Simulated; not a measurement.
**Relaxing SrB₆**

Theory: DFT PBE, scalar-relativistic, plane waves, PAW.

The start is a database structure of SrB₆, space group Pm-3m (No. 221).

The final relaxation ran on this input, with the default PAW datasets:

```yaml
crystal:
  lattice:
    - [4.1962751315, 0.0, 0.0]
    - [0.0, 4.1962751315, 0.0]
    - [0.0, 0.0, 4.1962751315]
  atoms:
    - { symbol: Sr, position: [0.0, 0.0, 0.0] }
    - { symbol: B, position: [0.5, 0.5, 0.2029126934] }
    - { symbol: B, position: [0.5, 0.5, 0.7970873066] }
    - { symbol: B, position: [0.2029126934, 0.5, 0.5] }
    - { symbol: B, position: [0.7970873066, 0.5, 0.5] }
    - { symbol: B, position: [0.5, 0.2029126934, 0.5] }
    - { symbol: B, position: [0.5, 0.7970873066, 0.5] }
basis:
  ecutwfc: 420
kpoints:
  mp_grid: { grid: [8, 8, 8] }
hamiltonian:
  xc: pbe
scf:
  occupations: { method: gaussian, width: 0.01 }
output:
  forces: true
  stress: true
  eigenvalues: true
relax:
  adjacent_minimum: "off"
  f_tol: 0.01
  max_steps: 80
  cell: { stress_tol: 0.05 }
```

Launched as:

```bash
dft run input.yaml --threads 1 --pin off --max-ram 2560MiB --backend cpu --events-out ev --progress --plain --runs-dir out
```

The run took 11 s on 1 thread of Arm Neoverse V2, with other jobs on the host, peak memory 0.34 GiB.

The program printed at the end:

```
SCF converged after 4 iterations
Free energy (F): -4482.877729 eV
Harris-Foulkes:  -4482.877729 eV  (|F-HF|=6.37e-12)
Internal energy: -4482.877729 eV  (E = F + TS)
E sigma→0 (E₀):  -4482.877729 eV
Entropy (-TS):    0.000000 eV ( 0.000 meV/atom)
Fermi energy:    8.841261 eV
--- Per-component energies (eV) ---
  E_band       = -28.733935
  E_kinetic    = 544.420470
  E_local      = -742.277556  (includes V_loc(G=0)·N_el)
  E_nonlocal   = 270.336041
  E_hartree    = 175.013847
  E_xc         = -368.911834
  E_vxc        = -394.470996  (∫ρ·V_xc dr)
  E_paw        = -3166.369612  (= ΣΔE_a)
  E_vpaw       = -56.769635  (= ΣTr[D̂ρ^β])
  E_aug_tail   = -0.000018  (compensation charges beyond the density's cutoff)
  E_ewald      = -1195.089066
  E_smearing   =  0.000000  (= −TS)
  E_closure    =  0.000000  (closes the sum)
  Σ components = -4482.877729   (vs F -4482.877729, Δ=0.00e0)
--- Forces (eV/Å), atoms counted from 1 ---
  atom   1  Sr     0.00000000     0.00000000     0.00000000
  atom   2  B      0.00000000     0.00000000     0.00051153
  atom   3  B      0.00000000     0.00000000    -0.00051153
  atom   4  B      0.00051153     0.00000000     0.00000000
  atom   5  B     -0.00051153     0.00000000     0.00000000
  atom   6  B      0.00000000     0.00051153     0.00000000
  atom   7  B      0.00000000    -0.00051153     0.00000000
  max |Σ_I F_I| component: 1.15e-17 eV/Å
--- Stress (GPa, compression-positive) ---
       -0.004095       0.000000       0.000000
        0.000000      -0.004095       0.000000
        0.000000       0.000000      -0.004095
  P = ⅓ Tr σ = -0.0041 GPa (-0.041 kbar)
--- Relaxed structure (3 steps of the walk, 3 accepted, 1 SCFs on fresh bases) ---
  F+E_penalty+E_count = -4482.87772933 eV   max|allowed force component| = 5.115e-4 eV/Å   (the final SCF, on the basis selected at the relaxed cell)
  cell:  # Å, volume = 73.9219 Å³
    - [4.196859, 0.000000, 0.000000]
    - [0.000000, 4.196859, 0.000000]
    - [0.000000, 0.000000, 4.196859]
  atoms:
    - { symbol: Sr, position: [0.000000, 0.000000, 0.000000] }
    - { symbol: B, position: [0.5, 0.5, 0.203141] }
    - { symbol: B, position: [0.5, 0.5, 0.796859] }
    - { symbol: B, position: [0.203141, 0.5, 0.5] }
    - { symbol: B, position: [0.796859, 0.5, 0.5] }
    - { symbol: B, position: [0.5, 0.203141, 0.5] }
    - { symbol: B, position: [0.5, 0.796859, 0.5] }
```

Absolute energies hang on the potentials; compare differences alone.

The result has space group Pm-3m (No. 221). Around Sr lie 24 B at 3.09 Å; B is coordinated by 5 B at 1.71–1.76 Å.

Against the elements it lies at -0.453 eV/atom. Energies over the elements count from the elements' standard structures at the same level, with no empirical corrections.

A structure relaxed within its symmetry needn't be a true minimum.